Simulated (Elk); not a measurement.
CuCl: the change of energy less reference with radius times cutoff

Results calculated with Elk 11.2.3 patched, not measured. All-electron APW+lo DFT of a crystal at fixed atoms; convergence with one numerical setting: free energy less that at the reference value of the setting, and other results at the setting.

Structure of every row (space group F-43m, No. 216):
```
cell vectors (Å)
   0.0000     2.7101     2.7101
   2.7101     0.0000     2.7101
   2.7101     2.7101     0.0000
atoms (fractions of the cell vectors)
Cu  0.00000  0.00000  0.00000
Cl  0.75000  0.75000  0.75000
```

Settings of every row: method all-electron APW+lo; functional PBE; relativity scalar; k mesh 11x11x11; filling fermi-dirac; smearing width 0.0544 eV; density cutoff 16 1/bohr; wave l max 10; potential l max 7; inner l max 3; radial mesh scale 2; empty states per atom 8; radial step 4; loop limit 120; potential tolerance 1e-06 hartree; point nuclei yes; added local orbitals none; energy tolerance 1e-05 hartree; reference radius times cutoff 10.

Atom:
```
element  start moment (sign of the seed field)  sphere radius (Å)
     Cu                                      0             1.1219
     Cl                                      0             1.0319
```

Limits: convergence sweep; stock basis, no local orbital for empty d or f shells.

```
row  radius times cutoff  energy less reference (meV/atom)
  1                  5.5                              1270
  2                  6.5                                 ?
  3                    8                                31
  4                  8.5                                13
  5                   10                                 0
```

Question: what energy less reference should row 2 give?

Worked fit of energy less reference. Measure energy less reference from the row at the highest cutoff, 0 meV/atom, and take the logarithm of what remains: 5.5 → 7.15, 8 → 3.43, 8.5 → 2.56. A straight line through these is ln|rest| = 15.482 − 1.514 × cutoff, so the rest falls by a factor of e every 0.661 ; from 3 rows that is a rough guide, not a law, and the row at the highest cutoff isn't the limit itself. At 6.5  the line gives ln|rest| = 5.641, a rest of 282 meV/atom, and so 0 + 282 = 282 meV/atom.

The calculation gave 313 meV/atom. The fit lies 31 meV/atom (9.9 % of the value, 2.4 % of the column's range) below it; its largest miss of a shown row is 10 meV/atom.

Cost: 5 timed runs behind this (inputs of 2 atoms) took 43 s to 12 min of wall time each (median 76 s), on one thread of Arm Neoverse N1 (where recorded). Launch command of the longest: `OMP_NUM_THREADS=1 elk`. Some hosts were shared with other jobs, which can slow a run.
